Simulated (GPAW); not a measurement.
# Sn (I4_1/amd) in GPAW: relaxation of cell and atoms with rSCAN+D4

Aim: the relaxation of cell and atoms of Sn with rSCAN+D4.

Everything below comes from runs of GPAW 26.7.0. Logs are shortened: lines on timing, memory, paths and dates and some standing lists are left out, and cuts for length are marked. The log counts tension as positive stress, the text compression.

## Step 1: Starting point

It takes space group I4_1/amd (No. 141, tetragonal). The conventional cell has a = 5.880 Å, b = 5.880 Å, c = 3.199 Å, α = 90.00°, β = 90.00°, γ = 90.00°. Sn (site symmetry -4m2) has 6 Sn at 3.05 to 3.20 Å as nearest neighbours.

## Step 2: Relaxation of cell and atoms, rSCAN+D4

File run.py:

```python
import spglib
from ase import Atoms
from ase.calculators.mixing import SumCalculator
from ase.filters import FrechetCellFilter
from ase.io import read, write
from ase.optimize import BFGS
from dftd4.ase import DFTD4
from gpaw import GPAW, PW

atoms = read('Sn.cif')
cell, positions, numbers = spglib.find_primitive(
    (atoms.cell[:], atoms.get_scaled_positions(), atoms.numbers), symprec=1e-4)
atoms = Atoms(numbers, cell=cell, scaled_positions=positions, pbc=True)

calc = GPAW(mode=PW(600),
            xc='MGGA_X_RSCAN+MGGA_C_RSCAN',
            kpts={'size': (7, 7, 7), 'gamma': True},
            occupations={'name': 'fermi-dirac', 'width': 0.05},
            nbands=24,
            convergence={'density': 1e-05, 'energy': 1e-05},
            maxiter=150,
            txt='gpaw.txt')
atoms.calc = SumCalculator([calc, DFTD4(method='rscan')])
opt = BFGS(FrechetCellFilter(atoms), trajectory='relax.traj', logfile='-')
done = opt.run(fmax=0.02, steps=40)
calc.write('gs.gpw')
write('result.traj', atoms)
print('Converged:', done)
print('Cell:', atoms.cell.cellpar().round(4))
print('Volume:', round(atoms.get_volume(), 4))
print(atoms.get_scaled_positions().round(5))
```

File Sn.cif:

```cif
data_Sn
_cell_length_a 5.88028091
_cell_length_b 5.88028091
_cell_length_c 3.19860398
_cell_angle_alpha 90.00000000
_cell_angle_beta 90.00000000
_cell_angle_gamma 90.00000000
_space_group_name_H-M_alt 'I4_1/amd'
_space_group_name_Hall 'I 4bw 2bw -1bw'
_space_group_IT_number 141
loop_
_space_group_symop_operation_xyz
'x,y,z'
'-y,x+1/2,z+1/4'
'-x+1/2,-y+1/2,z+1/2'
'y+1/2,-x,z+3/4'
'x,-y+1/2,-z+1/4'
'-y,-x,-z'
'-x+1/2,y,-z+3/4'
'y+1/2,x+1/2,-z+1/2'
'-x,-y+1/2,-z+1/4'
'y,-x,-z'
'x+1/2,y,-z+3/4'
'-y+1/2,x+1/2,-z+1/2'
'-x,y,z'
'y,x+1/2,z+1/4'
'x+1/2,-y+1/2,z+1/2'
'-y+1/2,-x,z+3/4'
'x+1/2,y+1/2,z+1/2'
'-y+1/2,x,z+3/4'
'-x,-y,z'
'y,-x+1/2,z+1/4'
'x+1/2,-y,-z+3/4'
'-y+1/2,-x+1/2,-z+1/2'
'-x,y+1/2,-z+1/4'
'y,x,-z'
'-x+1/2,-y,-z+3/4'
'y+1/2,-x+1/2,-z+1/2'
'x,y+1/2,-z+1/4'
'-y,x,-z'
'-x+1/2,y+1/2,z+1/2'
'y+1/2,x,z+3/4'
'x,-y,z'
'-y,-x+1/2,z+1/4'
loop_
_atom_site_label
_atom_site_type_symbol
_atom_site_symmetry_multiplicity
_atom_site_Wyckoff_symbol
_atom_site_fract_x
_atom_site_fract_y
_atom_site_fract_z
_atom_site_occupancy
Sn1 Sn 4 a 0.0000000000 0.0000000000 0.0000000000 1
```

Potentials or basis: GPAW PAW data sets (gpaw-data 1.2.1), pw.

On the command line:

```bash
OMP_NUM_THREADS=1 python run.py
```

gpaw.txt:

```text
__  _  _
 | _ |_)|_||  |
 |__||  | ||/\| - 26.7.0

Input parameters:
  mode=PW(ecut=600.0),
  convergence={'density': 1e-05, 'energy': 1e-05},
  kpts=MonkhorstPack(size=(7, 7, 7), gamma=True),
  maxiter=150,
  nbands=24,
  occupations=Occupations(name='fermi-dirac', width=0.05),
  xc=XC(name='MGGA_X_RSCAN+MGGA_C_RSCAN')

Diagonalizing LCAO Hamiltonian
Converting LCAO to pw mode

         Sn

       Sn

Atoms  # Å, Bohr magnetons
|   | symbol |        x |        y |        z |    initial magnetic moments |
|---|--------|----------|----------|----------|-----------------------------|
| 0 |     Sn | 0.000000 | 0.000000 | 0.000000 | ( 0.0000,  0.0000,  0.0000) |
| 1 |     Sn | 0.000000 | 2.940140 | 0.799651 | ( 0.0000,  0.0000,  0.0000) |

Unit cell  # Å
| periodic |         x |         y |         z |  lengths |     angles |
|----------|-----------|-----------|-----------|----------|------------|
|      yes | -2.940140 |  2.940140 |  1.599302 | 4.454954 |  97.404686 |
|      yes |  2.940140 | -2.940140 |  1.599302 | 4.454954 |  97.404686 |
|      yes |  2.940140 |  2.940140 | -1.599302 | 4.454954 | 137.923144 |

Number of symmetries: 8
Symmetry operations  # r_c * U_cc + t_c -> r_c
|   | kind |            matrix            |
|---|------|------------------------------|
| 0 |  σ   |  1, 1, 1,  0, 0,-1,  0,-1, 0 |
| 1 |  E   |  1, 0, 0,  0, 1, 0,  0, 0, 1 |
| 2 |  C2  |  0, 1, 0,  1, 0, 0, -1,-1,-1 |
| 3 |  S4  |  0, 0, 1, -1,-1,-1,  0, 1, 0 |
| 4 |  σ   |  0, 0,-1,  1, 1, 1, -1, 0, 0 |
| 5 |  C2  |  0,-1, 0, -1, 0, 0,  0, 0,-1 |
| 6 |  C2  | -1, 0, 0,  0,-1, 0,  1, 1, 1 |
| 7 |  S4  | -1,-1,-1,  0, 0, 1,  1, 0, 0 |
[... 162 lines left out ...]
|         20 |        17.718 |     0.000 |
|         21 |        18.461 |     0.000 |
|        ... |               |           |
|         23 |        18.887 |     0.000 |

No gap
No difference between direct/indirect transitions

Stress tensor  # eV/Ang^3
|        x |         y |         z |
|----------|-----------|-----------|
| 0.004125 |  0.000000 |  0.000000 |
| 0.000000 |  0.004125 | -0.000000 |
| 0.000000 | -0.000000 | -0.003337 |

Forces  # eV/Ang
|       x |       y |        z |
|---------|---------|----------|
| 0.00000 | 0.00000 | -0.00000 |  # Sn   0
| 0.00000 | 0.00000 | -0.00000 |  # Sn   1

Interpolating wave functions to new cell

         Sn

       Sn

Atoms  # Å, Bohr magnetons
|   | symbol |         x |         y |         z |    initial magnetic moments |
|---|--------|-----------|-----------|-----------|-----------------------------|
| 0 |     Sn | -0.000000 | -0.000000 | -0.000000 | ( 0.0000,  0.0000,  0.0000) |
| 1 |     Sn | -0.000000 |  2.934288 |  0.799227 | ( 0.0000,  0.0000,  0.0000) |

Unit cell  # Å
| periodic |         x |         y |         z |  lengths |     angles |
|----------|-----------|-----------|-----------|----------|------------|
|      yes | -2.934288 |  2.934288 |  1.598454 | 4.446926 |  97.423676 |
|      yes |  2.934288 | -2.934288 |  1.598454 | 4.446926 |  97.423676 |
|      yes |  2.934288 |  2.934288 | -1.598454 | 4.446926 | 137.866974 |

Number of symmetries: 8
Symmetry operations  # r_c * U_cc + t_c -> r_c
|   | kind |            matrix            |
|---|------|------------------------------|
| 0 |  σ   |  1, 1, 1,  0, 0,-1,  0,-1, 0 |
| 1 |  E   |  1, 0, 0,  0, 1, 0,  0, 0, 1 |
| 2 |  C2  |  0, 1, 0,  1, 0, 0, -1,-1,-1 |
| 3 |  S4  |  0, 0, 1, -1,-1,-1,  0, 1, 0 |
| 4 |  σ   |  0, 0,-1,  1, 1, 1, -1, 0, 0 |
| 5 |  C2  |  0,-1, 0, -1, 0, 0,  0, 0,-1 |
| 6 |  C2  | -1, 0, 0,  0,-1, 0,  1, 1, 1 |
| 7 |  S4  | -1,-1,-1,  0, 0, 1,  1, 0, 0 |
[... 164 lines left out ...]
|         20 |        17.796 |     0.000 |
|         21 |        18.522 |     0.000 |
|        ... |               |           |
|         23 |        18.927 |     0.000 |

No gap
No difference between direct/indirect transitions

Stress tensor  # eV/Ang^3
|         x |        y |         z |
|-----------|----------|-----------|
|  0.002448 | 0.000000 | -0.000000 |
|  0.000000 | 0.002448 |  0.000000 |
| -0.000000 | 0.000000 | -0.004372 |

Forces  # eV/Ang
|       x |       y |        z |
|---------|---------|----------|
| 0.00000 | 0.00000 |  0.00000 |  # Sn   0
| 0.00000 | 0.00000 | -0.00000 |  # Sn   1

Interpolating wave functions to new cell

         Sn

       Sn

Atoms  # Å, Bohr magnetons
|   | symbol |         x |        y |         z |    initial magnetic moments |
|---|--------|-----------|----------|-----------|-----------------------------|
| 0 |     Sn | -0.000000 | 0.000000 | -0.000000 | ( 0.0000,  0.0000,  0.0000) |
| 1 |     Sn | -0.000000 | 2.905738 |  0.797653 | ( 0.0000,  0.0000,  0.0000) |
[... 192 lines left out ...]
Stress tensor  # eV/Ang^3
|         x |         y |         z |
|-----------|-----------|-----------|
| -0.006330 |  0.000000 |  0.000000 |
|  0.000000 | -0.006330 |  0.000000 |
|  0.000000 |  0.000000 | -0.009396 |

Forces  # eV/Ang
|       x |        y |        z |
|---------|----------|----------|
| 0.00000 | -0.00000 | -0.00000 |  # Sn   0
| 0.00000 | -0.00000 | -0.00000 |  # Sn   1

Interpolating wave functions to new cell

         Sn

       Sn

Atoms  # Å, Bohr magnetons
|   | symbol |         x |        y |         z |    initial magnetic moments |
|---|--------|-----------|----------|-----------|-----------------------------|
| 0 |     Sn | -0.000000 | 0.000000 | -0.000000 | ( 0.0000,  0.0000,  0.0000) |
| 1 |     Sn | -0.000000 | 2.906446 |  0.798139 | ( 0.0000,  0.0000,  0.0000) |
[... 191 lines left out ...]
Stress tensor  # eV/Ang^3
|         x |         y |         z |
|-----------|-----------|-----------|
| -0.005985 |  0.000000 |  0.000000 |
|  0.000000 | -0.005985 | -0.000000 |
|  0.000000 | -0.000000 | -0.008914 |

Forces  # eV/Ang
|       x |        y |        z |
|---------|----------|----------|
| 0.00000 |  0.00000 |  0.00000 |  # Sn   0
| 0.00000 | -0.00000 | -0.00000 |  # Sn   1

Interpolating wave functions to new cell

         Sn

       Sn

Atoms  # Å, Bohr magnetons
|   | symbol |         x |        y |         z |    initial magnetic moments |
|---|--------|-----------|----------|-----------|-----------------------------|
| 0 |     Sn | -0.000000 | 0.000000 | -0.000000 | ( 0.0000,  0.0000,  0.0000) |
| 1 |     Sn | -0.000000 | 2.906089 |  0.800776 | ( 0.0000,  0.0000,  0.0000) |
[... 191 lines left out ...]
Stress tensor  # eV/Ang^3
|         x |         y |         z |
|-----------|-----------|-----------|
| -0.005425 | -0.000000 |  0.000000 |
| -0.000000 | -0.005425 | -0.000000 |
|  0.000000 | -0.000000 | -0.006903 |

Forces  # eV/Ang
|        x |       y |        z |
|----------|---------|----------|
| -0.00000 | 0.00000 | -0.00000 |  # Sn   0
|  0.00000 | 0.00000 |  0.00000 |  # Sn   1

Interpolating wave functions to new cell

         Sn

       Sn

Atoms  # Å, Bohr magnetons
|   | symbol |         x |        y |         z |    initial magnetic moments |
|---|--------|-----------|----------|-----------|-----------------------------|
| 0 |     Sn | -0.000000 | 0.000000 | -0.000000 | ( 0.0000,  0.0000,  0.0000) |
| 1 |     Sn | -0.000000 | 2.903895 |  0.802026 | ( 0.0000,  0.0000,  0.0000) |
[... 191 lines left out ...]
Stress tensor  # eV/Ang^3
|         x |         y |         z |
|-----------|-----------|-----------|
| -0.005804 |  0.000000 | -0.000000 |
|  0.000000 | -0.005804 |  0.000000 |
| -0.000000 |  0.000000 | -0.006267 |

Forces  # eV/Ang
|       x |       y |       z |
|---------|---------|---------|
| 0.00000 | 0.00000 | 0.00000 |  # Sn   0
| 0.00000 | 0.00000 | 0.00000 |  # Sn   1

# Writing to gs.gpw (mode='')
```

It took 16 min on 1 thread of Intel Xeon Platinum 8259CL at 2.50GHz (Skylake/Cascade Lake), shared host; peak memory 0.74 GiB.

Results:

- Free energy: -75.6167 eV
- Relaxed volume: 27.05 Å³/atom
- Relaxed cell: a = 4.409 Å, b = 4.409 Å, c = 4.409 Å, α = 97.61°, β = 97.61°, γ = 137.33°
- Space group after relaxing (to 0.05 Å): I4_1/amd (No. 141)
- Energy gained by relaxing: 3.5 meV/atom
- Ionic steps: 6
- Pressure after relaxing: 0.0 GPa
- Band gap on the k mesh: none (metal or under the smearing width)
- Dispersion energy per atom: -0.177 eV

The path:
```csv
step,energy change (eV),largest force (eV/Å),pressure (GPa),volume (Å³)
1,0.0000,0.0000,-1.22,55.30
2,-0.0021,0.0000,-0.99,55.05
3,-0.0065,0.0000,0.17,53.88
4,-0.0066,0.0000,0.11,53.94
5,-0.0069,0.0000,-0.05,54.10
6,-0.0070,0.0000,-0.05,54.11
```

Final structure:
```
Sn
1.0
    -2.90390    2.90390    1.60405
     2.90390   -2.90390    1.60405
     2.90390    2.90390   -1.60405
Sn
2
Direct
  0.00000 0.00000 0.00000
  0.75000 0.25000 0.50000
```

Levels at points of the mesh, in eV from the Fermi level:
```csv
k point,band 11,band 12,band 13,band 14,band 15,band 16,band 17,band 18
"(0.00, 0.00, 0.00)",-11.62,-3.42,-2.06,-2.06,3.44,6.75,6.75,7.07
```

Caveat: the real-space grid changes only in steps as the cell moves; the PAW data sets were made with another functional, which shifts forces and pressure a little; pairwise dispersion overbinds metals, which lowers pressure and volume.
